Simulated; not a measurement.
# InTe: pressure and energy less free atoms against volume scale

Results calculated with an electronic-structure code, not measured. Periodic Kohn-Sham DFT of a crystal at fixed atoms, scaled to volume_scale times the given cell; pressure positive in compression, energy less spherical unpolarised free atoms, largest_vzz the field gradient of largest size among the nuclei.

The cell before it is scaled or strained (space group Pm-3m, No. 221):
```
InTe
1.0
      3.6100     0.0000     0.0000
      0.0000     3.6100     0.0000
      0.0000     0.0000     3.6100
In Te
1 1
Direct
  0.00000 0.00000 0.00000
  0.50000 0.50000 0.50000
```

Settings of every row: method all-electron LAPW; functional PBE; relativity scalar; k mesh 10x10x10; filling fermi-dirac; smearing width 0.03 eV; basis error target 0.5 meV/atom; nucleus gaussian.

Atom start moment: 0 on all atoms.

Limits: all rows lie far from zero pressure; no spin-orbit coupling on heavy atoms.

```csv
row,volume scale,V (Å³/atom),pressure (GPa),energy less free atoms (eV/atom)
1,0.9405,22.123,20.694,-2.5665
2,0.98,23.052,16.094,-2.6727
3,1,23.523,14.075,-2.717
4,1.02,23.993,?,?
5,1.06,24.934,8.873,-2.8168
```

Question: what pressure and energy less free atoms should row 4 give?

Worked fit of pressure. Take u = (V_r/V)^(2/3) − 1 with V_r = 23.288 Å³ an atom, which is twice the finite (Eulerian) strain; such expansions in the strain, on which the Birch-Murnaghan equation of state is built, carry the rest volume and the bulk modulus. The shown rows have u = 0.03481, 0.00681, -0.00667, -0.04451. Least squares give pressure = 15.0615 + 151.749 × u + 286.53 × u² GPa; a straight line predicts inner rows, each left out in turn, worse (root mean square 0.29 against 0.028 GPa). The rows lie off it by 0.003, -0.014, 0.013, -0.002 (root mean square 0.0097 GPa). The withheld row has u = -0.01969, so the fit gives 15.0615 + 151.749 × (-0.01969) + 286.53 × (-0.01969)² = 12.185 GPa.

The calculation gave 12.159 GPa. The fit lies 0.026 GPa (0.22 % of the column's range) above it; its largest miss of a shown row is 0.014 GPa.

Worked fit of energy less free atoms. Take u = (V_r/V)^(2/3) − 1 with V_r = 23.288 Å³ an atom, which is twice the finite (Eulerian) strain; such expansions in the strain, on which the Birch-Murnaghan equation of state is built, carry the rest volume and the bulk modulus. The shown rows have u = 0.03481, 0.00681, -0.00667, -0.04451. Least squares give energy less free atoms = −2.69565 + 3.2767 × u + 12.46 × u² eV/atom; a straight line predicts inner rows, each left out in turn, worse (root mean square 0.013 against 0.00011 eV/atom). The rows lie off it by 0.0000, 0.0001, 0.0000, 0.0000. The withheld row has u = -0.01969, so the fit gives −2.69565 + 3.2767 × (-0.01969) + 12.46 × (-0.01969)² = -2.7553 eV/atom.

The calculation gave -2.7554 eV/atom. The fit lies 0.0001 eV/atom (0.04 % of the column's range) above it, one unit of the last digit.

Cost: 5 timed runs behind this (inputs of 2 atoms) took 12 to 20 s of wall time each (median 13 s), on one thread (processor not recorded). The program was a development build.
